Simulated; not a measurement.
SiO2:

```
CELL_PARAMETERS angstrom
5.06052 0.00000 0.00000
-2.53026 4.38254 0.00000
0.00000 0.00000 5.54135
ATOMIC_POSITIONS crystal
Si 0.50000 0.00000 0.00000
Si 0.50000 0.50000 0.66667
Si 0.00000 0.50000 0.33333
O 0.20861 0.79139 0.16667
O 0.20861 0.41721 0.50000
O 0.41721 0.20861 0.83333
O 0.79139 0.20861 0.16667
O 0.79139 0.58279 0.50000
O 0.58279 0.79139 0.83333
```

The cell comes from a database or a generator and needn't be the stable form of this composition.

Base run:

| Item | Value |
| --- | --- |
| Program | unnamed code |
| Functional | PBE |
| Potentials or basis | built-in PAW |
| Cutoff | 300 eV |
| Density cutoff | 1200 eV |
| k mesh | 6 × 6 × 5 |
| Occupations | fermi-dirac, width 0.05 eV |
| Spin | no spin polarisation |

Its results: band gap on the k mesh 5.65 eV, indirect (least direct gap 5.85 eV); pressure 4.9 GPa; largest force 0.239 eV/Å.

**Question.** The run is repeated on the same cell with these changes: cutoff from 300 eV to 420 eV (not typed: the program's choice for these potentials); k mesh from 6 × 6 × 5 to 4 × 4 × 3. What comes out?

**Answer.** Band gap on the k mesh 5.72 eV, indirect (least direct gap 5.91 eV); pressure 5.0 GPa; largest force 0.248 eV/Å.

Caveats: odd divisions of the mesh miss points on the zone boundary, where band edges often lie, so the gap on the mesh can be too wide; the pressure holds a Pulay correction of +21.6 GPa for the finite cutoff (some runs); the cutoff lies under the one recommended for these potentials (some runs).

A k mesh can miss the band edges.

Run times: of two timed runs behind this (PBE single point; inputs of 9 atoms), the shorter took 1.4 s of wall time and the longer 2 s, on 4 threads of Arm Neoverse V1. Launch command: `dft run input.yaml --threads 4 --pin off --max-ram 11264MiB --backend cpu --events-out ev --progress --plain --runs-dir out`. The hosts were shared, and the program was a development build.
